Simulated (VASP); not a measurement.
# GaAs (P6_3mc) in VASP: reference runs

Aim: a first look at GaAs with PBEsol, on the cell as given.

Everything below comes from runs of VASP 6.6.1. Logs are shortened: lines on timing, memory, paths and dates and some standing lists are left out, and cuts for length are marked.

## Step 1: Starting point

It takes space group P6_3mc (No. 186, hexagonal). Conventional cell: a = 3.994 Å, b = 3.994 Å, c = 6.586 Å, α = 90.00°, β = 90.00°, γ = 120.00°. As (site symmetry 3m) is surrounded by 4 Ga at 2.45 to 2.46 Å. Ga (site symmetry 3m) has 4 As at 2.45 to 2.46 Å as nearest neighbours.

Measurements of this composition are mostly on another form, of space group No. 216.

## Step 2: Single point, PBEsol

INCAR reads:

```
SYSTEM = GaAs
PREC = Accurate
ENCUT = 520
EDIFF = 1E-7
ISMEAR = -1
SIGMA = 0.05
LREAL = .FALSE.
LASPH = .TRUE.
NELM = 60
ALGO = Normal
ISIF = 2
LWAVE = .FALSE.
LCHARG = .TRUE.
GGA = PS
LELF = .TRUE.
LVHAR = .TRUE.
NBANDS = 26
```

KPOINTS reads:

```
regular mesh
0
G
  8 8 4
  0 0 0
```

POSCAR reads:

```
GaAs
1.0
    3.9935904432      0.0000000000      0.0000000000
   -1.9967952216      3.4585507761      0.0000000000
    0.0000000000      0.0000000000      6.5861091900
As Ga
2 2
Direct
    0.6666666667      0.3333333333      0.8740159000
    0.3333333333      0.6666666667      0.3740159000
    0.6666666667      0.3333333333      0.4999841000
    0.3333333333      0.6666666667      0.9999841000
```

Potentials or basis: VASP PAW PBE potentials, release 64 (As, Ga_d).

Run with:

```console
> cat potpaw_PBE.64/As/POTCAR potpaw_PBE.64/Ga_d/POTCAR > POTCAR
> mpirun -np 1 vasp_std > vasp.out
```

OUTCAR:

```text
SYSTEM = GaAs
   PREC = Accurate
   ENCUT = 520
   EDIFF = 1E-7
   ISMEAR = -1
   LREAL = .FALSE.
   LASPH = .TRUE.
   NELM = 60
   ISIF = 2
   GGA = PS

 ion  position               nearest neighbor table
   1  0.667  0.333  0.874-   4 2.45   4 2.45   4 2.45   3 2.46
   2  0.333  0.667  0.374-   3 2.45   3 2.45   3 2.45   4 2.46
   3  0.667  0.333  0.500-   2 2.45   2 2.45   2 2.45   1 2.46
   4  0.333  0.667  1.000-   1 2.45   1 2.45   1 2.45   2 2.46

  LATTYP: Found a hexagonal cell.
 ALAT       =     3.9935904432
 C/A-ratio  =     1.6491699096

  Lattice vectors:

 A1 = (   3.9935904432,   0.0000000000,   0.0000000000)
 A2 = (  -1.9967952216,   3.4585507761,   0.0000000000)
 A3 = (   0.0000000000,   0.0000000000,   6.5861091900)

Analysis of symmetry for initial positions (statically):
=====================================================================
 Subroutine PRICEL returns:
 Original cell was already a primitive cell.

 Routine SETGRP: Setting up the symmetry group for a
 hexagonal supercell.

 Subroutine GETGRP returns: Found 12 space group operations
 (whereof  6 operations were pure point group operations)
 out of a pool of 24 trial point group operations.

The static configuration has the point symmetry C_3v.
 The point group associated with its full space group is C_6v.

Analysis of symmetry for dynamics (positions and initial velocities):
=====================================================================
 Subroutine PRICEL returns:
 Original cell was already a primitive cell.

 Routine SETGRP: Setting up the symmetry group for a
 hexagonal supercell.

 Subroutine GETGRP returns: Found 12 space group operations
 (whereof  6 operations were pure point group operations)
 out of a pool of 24 trial point group operations.

The dynamic configuration has the point symmetry C_3v.
 The point group associated with its full space group is C_6v.

 Subroutine INISYM returns: Found 12 space group operations
 (whereof  6 operations are pure point group operations),
 and found     1 'primitive' translations

----------------------------------------------------------------------------------------

                                     Primitive cell

  volume of cell :      90.9676

  direct lattice vectors                    reciprocal lattice vectors
     3.993590443  0.000000000  0.000000000     0.250401240  0.144569223  0.000000000
    -1.996795222  3.458550776  0.000000000     0.000000000  0.289138447  0.000000000
     0.000000000  0.000000000  6.586109190     0.000000000  0.000000000  0.151834713

  length of vectors
     3.993590443  3.993590443  6.586109190     0.289138447  0.289138447  0.151834713

  position of ions in fractional coordinates (direct lattice)
     0.666666667  0.333333333  0.874015900
     0.333333333  0.666666667  0.374015900
     0.666666667  0.333333333  0.499984100
     0.333333333  0.666666667  0.999984100

  ion indices of the primitive-cell ions
   primitive index   ion index
                 1           1
                 2           2
                 3           3
                 4           4

----------------------------------------------------------------------------------------

 KPOINTS: regular mesh

Automatic generation of k-mesh.
 Grid dimensions read from file:
 generate k-points for:    8    8    4

 Generating k-lattice:

  Cartesian coordinates                     Fractional coordinates (reciprocal lattice)
     0.031300155  0.018071153  0.000000000     0.125000000  0.000000000  0.000000000
     0.000000000  0.036142306  0.000000000     0.000000000  0.125000000  0.000000000
     0.000000000  0.000000000  0.037958678     0.000000000  0.000000000  0.250000000

  Length of vectors
     0.036142306  0.036142306  0.037958678

  Shift w.r.t. Gamma in fractional coordinates (k-lattice)
     0.000000000  0.000000000  0.000000000

 Subroutine IBZKPT returns following result:
 ===========================================

 Found     30 irreducible k-points:

 Following reciprocal coordinates:
            Coordinates               Weight
  0.000000  0.000000  0.000000      1.000000
  0.125000  0.000000  0.000000      6.000000
  0.250000  0.000000  0.000000      6.000000
  0.375000  0.000000  0.000000      6.000000
  0.500000  0.000000  0.000000      3.000000
  0.125000  0.125000  0.000000      6.000000
[... 16 lines left out ...]
  0.250000  0.000000  0.500000      6.000000
  0.375000  0.000000  0.500000      6.000000
 [... further k-points ...]
   k-points           NKPTS =     30   k-points in BZ     NKDIM =     30   number of bands    NBANDS=     26
   number of dos      NEDOS =    301   number of ions     NIONS =      4
   total plane-waves  NPLWV =  45000
   dimension x,y,z NGX =    30 NGY =   30 NGZ =   50
   dimension x,y,z NGXF=    60 NGYF=   60 NGZF=  100
   ions per type =               2   2
   NGX,Y,Z   is equivalent  to a cutoff of  12.49, 12.49, 12.62 a.u.
   NGXF,Y,Z  is equivalent  to a cutoff of  24.98, 24.98, 25.24 a.u.
 SYSTEM =  GaAs
   PREC   = accura    normal or accurate (medium, high low for compatibility)
   ISTART =      0    job   : 0-new  1-cont  2-samecut
   ICHARG =      2    charge: 1-file 2-atom 10-const
   ISPIN  =      1    spin polarized calculation?
   LNONCOLLINEAR =      F non collinear calculations
   LSORBIT =      F    spin-orbit coupling
   LASPH  =      T    aspherical Exc in radial PAW
   ENCUT  =  520.0 eV  38.22 Ry    6.18 a.u.   7.43  7.43 12.25*2*pi/ulx,y,z
   NELM   =     60;   NELMIN=  2; NELMDL= -5     # of ELM steps
   EDIFF  = 0.1E-06   stopping-criterion for ELM
   LREAL  =      F    real-space projection
   EDIFFG = 0.1E-05   stopping-criterion for IOM
   NSW    =      0    number of steps for IOM
   IBRION =     -1    ionic relax: 0-MD 1-quasi-New 2-CG
   NFREE  =      0    steps in history (QN), initial steepest desc. (CG)
   ISIF   =      2    stress and relaxation
   ISYM   =      2    0-nonsym 1-usesym 2-fastsym
   POTIM  = 0.5000    time-step for ionic-motion
   TEBEG  =    0.0;   TEEND  =   0.0 temperature during run
   PSTRESS=    0.0 pullay stress
   NELECT =      36.0000    total number of electrons
   NUPDOWN=      -1.0000    fix difference up-down
   EMIN   =  10.00;   EMAX   =-10.00  energy-range for DOS
   EFERMI =   0.00;   METHOD = LEGACY
   ISMEAR =    -1;   SIGMA  =   0.05  broadening in eV -4-tet -1-fermi 0-gaus
   EFERMI_NEDOS =   21; number of points for ismear=-14 and -15
   IALGO  =     38    algorithm
   IMIX   =      4    mixing-type and parameters
     AMIX     =   0.40;   BMIX     =  1.00
     AMIX_MAG =   1.60;   BMIX_MAG =  1.00
  volume/ion in A,a.u.               =      22.74       153.47
  Fermi-wavevector in a.u.,A,eV,Ry     =   1.201933  2.271323 19.655549  1.444642
  Thomas-Fermi vector in A             =   2.337728
   LORBIT       =      0    0 simple, 1 ext, 2 COOP (PROOUT), +10 PAW based schemes
   GGA     = PS    functional components
   LHFCALC =     F    Hartree Fock is set to
   AEXX    =    0.0000 exact exchange contribution
   IVDW    =     0    specifies the selected vdW correction
   LEPSILON=     F    determine dielectric tensor
   LRPA    =     F    only Hartree local field effects (RPA)
 non-spin polarized calculation
  energy-cutoff  :      520.00
  volume of cell :       90.97
 maximum number of plane-waves:      2475
 NGX is ok and might be reduce to    30
   NGX = 15   NGY = 15   NGZ = 25

 number of electron      35.9999964 magnetization

 Free energy of the ion-electron system (eV)
  ---------------------------------------------------
  ext. energy  EPLUGINS =         0.00000000
  ---------------------------------------------------
  free energy    TOTEN  =       -18.13672043 eV

  energy without entropy =      -18.13662170  energy(sigma->0) =      -18.13667107

 E-fermi :   4.0646     XC(G=0):  -9.7364

 val. band max:        3.8404028704   @ k =   0.0000   0.0000   0.0000
 cond. band min:       4.2507101842   @ k =   0.0000   0.0000   0.0000
 fundamental gap:      0.4103073138
 Fermi energy:         4.0645874416

 k-point     1 :       0.0000    0.0000    0.0000
  band No.  band energies     occupation
      1     -11.1058      2.00000
      2     -11.0270      2.00000
      3     -11.0238      2.00000
      4     -11.0238      2.00000
      5     -11.0114      2.00000
      6     -11.0114      2.00000
[... 18 lines left out ...]
     25       9.1878      0.00000
     26      10.9101      0.00000

 k-point     2 :       0.1250    0.0000    0.0000
  band No.  band energies     occupation
      1     -11.1105      2.00000
      2     -11.0378      2.00000
      3     -11.0233      2.00000
      4     -11.0203      2.00000
      5     -11.0070      2.00000
      6     -11.0069      2.00000
[... 18 lines left out ...]
     25       9.7984      0.00000
     26      10.5880      0.00000

 k-point     3 :       0.2500    0.0000    0.0000
  band No.  band energies     occupation
      1     -11.1217      2.00000
      2     -11.0686      2.00000
      3     -11.0159      2.00000
      4     -11.0130      2.00000
      5     -10.9966      2.00000
      6     -10.9962      2.00000
[... 18 lines left out ...]
     25      10.5922      0.00000
     26      11.2435      0.00000

 k-point     4 :       0.3750    0.0000    0.0000
  band No.  band energies     occupation
      1     -11.1319      2.00000
      2     -11.0972      2.00000
      3     -11.0094      2.00000
      4     -11.0078      2.00000
      5     -10.9871      2.00000
      6     -10.9854      2.00000
[... 18 lines left out ...]
     25      11.3237      0.00000
     26      12.0971      0.00000

 k-point     5 :       0.5000    0.0000    0.0000
  band No.  band energies     occupation
      1     -11.1354      2.00000
      2     -11.1091      2.00000
      3     -11.0070      2.00000
      4     -11.0062      2.00000
      5     -10.9835      2.00000
      6     -10.9807      2.00000
[... 18 lines left out ...]
     25      11.7272      0.00000
     26      12.5555      0.00000

 k-point     6 :       0.1250    0.1250    0.0000
  band No.  band energies     occupation
      1     -11.1181      2.00000
      2     -11.0596      2.00000
      3     -11.0176      2.00000
      4     -11.0154      2.00000
      5     -11.0000      2.00000
      6     -10.9996      2.00000
[... 427 lines left out ...]
 k-point    21 :       0.0000    0.0000    0.5000
  band No.  band energies     occupation
      1     -11.0685      2.00000
      2     -11.0685      2.00000
      3     -11.0183      2.00000
      4     -11.0183      2.00000
      5     -11.0183      2.00000
      6     -11.0183      2.00000
[... 18 lines left out ...]
     25       9.5433      0.00000
     26       9.5433      0.00000

 k-point    22 :       0.1250    0.0000    0.5000
  band No.  band energies     occupation
      1     -11.0767      2.00000
      2     -11.0767      2.00000
      3     -11.0142      2.00000
      4     -11.0142      2.00000
      5     -11.0141      2.00000
      6     -11.0141      2.00000
[... 18 lines left out ...]
     25       9.5280      0.00000
     26       9.5280      0.00000

 k-point    23 :       0.2500    0.0000    0.5000
  band No.  band energies     occupation
      1     -11.0955      2.00000
      2     -11.0955      2.00000
      3     -11.0062      2.00000
      4     -11.0062      2.00000
      5     -11.0048      2.00000
      6     -11.0048      2.00000
[... 18 lines left out ...]
     25       9.9656      0.00000
     26       9.9656      0.00000

 k-point    24 :       0.3750    0.0000    0.5000
  band No.  band energies     occupation
      1     -11.1133      2.00000
      2     -11.1133      2.00000
      3     -11.0007      2.00000
      4     -11.0007      2.00000
      5     -10.9967      2.00000
      6     -10.9967      2.00000
[... 18 lines left out ...]
     25      11.6006      0.00000
     26      11.6006      0.00000

 [... further k-points ...]

------------------------ aborting loop because EDIFF is reached ----------------------------------------

  FORCE on cell =-STRESS in cart. coord.  units (eV):
  Direction    XX          YY          ZZ          XY          YZ          ZX
  --------------------------------------------------------------------------------------
  -------------------------------------------------------------------------------------
  Total       -0.0725959     -0.0725959     -0.1442793      0.0000000      0.0000000     -0.0000000
  in kB       -1.2786034     -1.2786034     -2.5411362      0.0000000      0.0000000     -0.0000000
  external PRESSURE =      -1.6994477 kB  Pullay stress =       0.0000000 kB

 VOLUME and BASIS-vectors are now :
 -----------------------------------------------------------------------------
  energy-cutoff  :      520.00
  volume of cell :       90.97
      direct lattice vectors                 reciprocal lattice vectors
     3.993590443  0.000000000  0.000000000     0.250401240  0.144569223  0.000000000
    -1.996795222  3.458550776  0.000000000     0.000000000  0.289138447  0.000000000
     0.000000000  0.000000000  6.586109190     0.000000000  0.000000000  0.151834713

 POSITION                                       TOTAL-FORCE (eV/Angst)
 -----------------------------------------------------------------------------------
      1.99680      1.15285      5.75636        -0.000000      0.000000     -0.007294
     -0.00000      2.30570      2.46331         0.000000     -0.000000     -0.007294
      1.99680      1.15285      3.29295        -0.000000      0.000000      0.007294
     -0.00000      2.30570      6.58600         0.000000     -0.000000      0.007294
 -----------------------------------------------------------------------------------
    total drift:                               -0.000000     -0.000000      0.000220

  FREE ENERGIE OF THE ION-ELECTRON SYSTEM (eV)
  ---------------------------------------------------
  free  energy   TOTEN  =       -18.1367204289 eV

  energy  without entropy=      -18.1366217040  energy(sigma->0) =      -18.13667107
```

It took 48 s on 1 thread of Intel Xeon Platinum 8488C (Sapphire Rapids), shared host; peak memory 0.22 GiB.

Results:

* Free energy: -18.1367 eV
* Pressure: -0.2 GPa
* Largest force: 0.007 eV/Å
* Band gap on the k mesh: 0.41 eV, direct

Forces on the atoms (eV/Å):
```
As   0.000  0.000 -0.007
As   0.000  0.000 -0.007
Ga   0.000  0.000  0.007
Ga   0.000  0.000  0.007
```

Levels at points of the mesh, in eV from the valence-band top:
| k point | band 15 | band 16 | band 17 | band 18 | band 19 | band 20 | band 21 | band 22 |
| --- | --- | --- | --- | --- | --- | --- | --- | --- |
| (0.00, 0.00, 0.00) | -1.26 | -0.19 | 0.00 | 0.00 | 0.41 | 0.63 | 3.44 | 3.44 |
| (0.50, 0.00, 0.00) | -4.15 | -2.74 | -2.46 | -1.23 | 1.23 | 2.23 | 3.70 | 4.50 |
| (0.00, 0.00, 0.50) | -0.72 | -0.72 | -0.72 | -0.72 | 1.37 | 1.37 | 4.25 | 4.25 |
| (0.50, 0.00, 0.50) | -2.23 | -2.23 | -2.11 | -2.11 | 1.20 | 1.20 | 2.83 | 2.83 |

Caveat: the PAW data sets were made with another functional, which shifts forces and pressure a little. A k mesh can miss the band edges.
